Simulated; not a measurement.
# How far is PAW off for SrPd?

```
Sr Pd
1.0
     2.12616   -5.66968    0.00000
     2.12616    5.66968    0.00000
     0.00000    0.00000    4.52184
Sr Pd
2 2
Direct
  0.86069 0.13931 0.75000
  0.13931 0.86069 0.25000
  0.57059 0.42941 0.75000
  0.42941 0.57059 0.25000
```

Atom numbers follow the list: Sr1, Sr2, Pd3, Pd4.

The cell is the one relaxed in the Materials Project (mp-999143), not relaxed further here; entries there can be hypothetical.

Spin polarisation is left out, and whether a magnetic state lies lower isn't shown here.

All numbers are computed: DFT, r2SCAN, PAW with the program's default frozen-core files, scalar-relativistic; DFT, r2SCAN, all-electron PAW with datasets made for the crystal, scalar-relativistic; DFT, r2SCAN, all-electron LAPW, scalar-relativistic.

For PAW: a Γ-centred 9×9×8 k mesh, Fermi–Dirac smearing of 0.08 eV, cutoff 500 eV, no spin polarisation; the PAW files were made with PBE, and the program remakes their frozen cores for this functional. The crystal-made all-electron datasets (AE datasets) take a cutoff of 240 eV at this cell. LAPW targets a basis error of 1 meV/atom. The runs share mesh, smearing and spin set-up. Plane-wave (PAW) pressures include the program's estimate of the Pulay term.

Stress and pressure are positive in compression.

No spin–orbit coupling: at heavy atoms the gradients can be off by tens of per cent for that reason.

In a metal, gradients converge slowly with the k mesh: the values move by tens of per cent from one mesh to another, at times in sign, so only the comparison on one mesh counts.

Levels count from the Fermi level.

| quantity | PAW | AE datasets | LAPW |
| --- | --- | --- | --- |
| pressure (GPa) | -0.16 | -0.17 | -0.17 |
| stress xx (GPa) | -0.17 | -0.18 | -0.18 |
| stress yy (GPa) | -0.19 | -0.20 | -0.20 |
| stress zz (GPa) | -0.13 | -0.13 | -0.14 |
| force on Sr1, y (eV/Å) | -0.028 | -0.029 | -0.029 |
| highest filled level at Γ (eV) | -0.474 | -0.473 | -0.474 |
| lowest empty level at Γ (eV) | 1.850 | 1.850 | 1.850 |
| highest filled level at Z (eV) | -1.083 | -1.082 | -1.082 |
| lowest empty level at Z (eV) | 1.811 | 1.811 | 1.811 |
| field gradient Vzz at Sr1 (10²¹ V/m²) | -2.21 | -2.20 | – |
| field gradient Vzz at Pd3 (10²¹ V/m²) | 6.64 | 6.63 | – |

PAW's pressure differs from the LAPW value by about 0.01 GPa or less. Datasets made for the crystal and LAPW share parts of one code, so their agreement isn't an independent check.

Run times: 3 timed runs behind this (inputs of 4 atoms) took 1.7 to 5.9 min of wall time each, on one thread (processor not recorded). The program was a development build.
